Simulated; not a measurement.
# 4 guesses for AlRh and where they end

All numbers below come from DFT PBE, scalar-relativistic, plane waves, PAW. All cells share a 420 eV cutoff and Γ-centred k meshes spaced at most about 0.3 Å⁻¹ (about 0.25 or finer for metals, 2π included). No spin polarisation in the final relaxations.

Each guess was relaxed in cell and atoms at zero pressure, within the symmetry of its start. These are static total energies at zero pressure. Coordination counts all near atoms (those within 1.25 times the shortest distance at each site; a plus sign parts nearer from farther groups).

```
guess                 made from  start group  V start (Å³/atom)                 end group  V end (Å³/atom)  coordination at the end  gap on mesh (eV)  E over the lowest end (meV/atom)
    1               random cell         P4mm               15.8                    P4/mmm             17.2           Al 2+4, Rh 2+4                 0                              1392
    2                   WN type        P-6m2               11.8                         ?                ?                        ?                 ?                                 ?
    3               random cell        P-3m1               16.7                     P-3m1             18.1           Al 3+3, Rh 4+1                 0                               993
    4  a Materials Project cell        Pm-3m               13.2  Pm-3m (caesium chloride)             13.5           Al 8+6, Rh 8+6                 0                                 0
```

Guess 2 as it starts:

```
Al Rh
1.0
     3.03147    0.00000    0.00000
    -1.51574    2.62533    0.00000
     0.00000    0.00000    2.96853
Al Rh
1 1
Direct
  0.00000 0.00000 0.00000
  0.33333 0.66667 0.50000
```

**Question.** Fill in the missing row: what does this guess relax into, and where does it rank?

**Answer.** It ends in space group P-6m2 (No. 187), with a = 2.941 Å, c = 3.822 Å, 14.3 Å³/atom and no gap. It lies 288 meV/atom over the lowest end, above guess 4 and below guess 3. Counting all near atoms, this end has Al 6+6, Rh 6+6 and the lowest (guess 4) has Al 8+6, Rh 8+6.

```cif
data_structure
_symmetry_space_group_name_H-M 'P-6m2'
_symmetry_Int_Tables_number 187
_cell_length_a 2.9411
_cell_length_b 2.9411
_cell_length_c 3.8224
_cell_angle_alpha 90.000
_cell_angle_beta 90.000
_cell_angle_gamma 120.000
_cell_volume 28.63
loop_
_atom_site_label
_atom_site_type_symbol
_atom_site_symmetry_multiplicity
_atom_site_Wyckoff_symbol
_atom_site_fract_x
_atom_site_fract_y
_atom_site_fract_z
_atom_site_occupancy
Al1 Al 1 a 0.00000 0.00000 0.00000 1
Rh1 Rh 1 d 0.33333 0.66667 0.50000 1
```

Formation energies are uncorrected and refer to the elements' standard structures at the same level.

**Question.** Is the lowest end bound against the elements?

**Answer.** Yes: its formation energy is −1.08 eV/atom. Whether it is stable depends on the other phases of the system, which aren't compared here.

Cells relaxed within their symmetry can be saddle points. Some candidate types were left out of the draw beforehand, so a known form may be missing.

Timing: 4 of the runs behind this (PBE cell relaxation; inputs of 2 to 4 atoms) needed 15 s to 1.7 min of wall time each, on one thread of Intel Xeon Platinum 8259CL (Skylake/Cascade Lake). Launch command: `dft run input.yaml --threads 1 --pin off --max-ram 2560MiB --backend cpu --events-out ev --progress --plain --runs-dir out`. The hosts were shared, so the times are rough. The program was a development build.
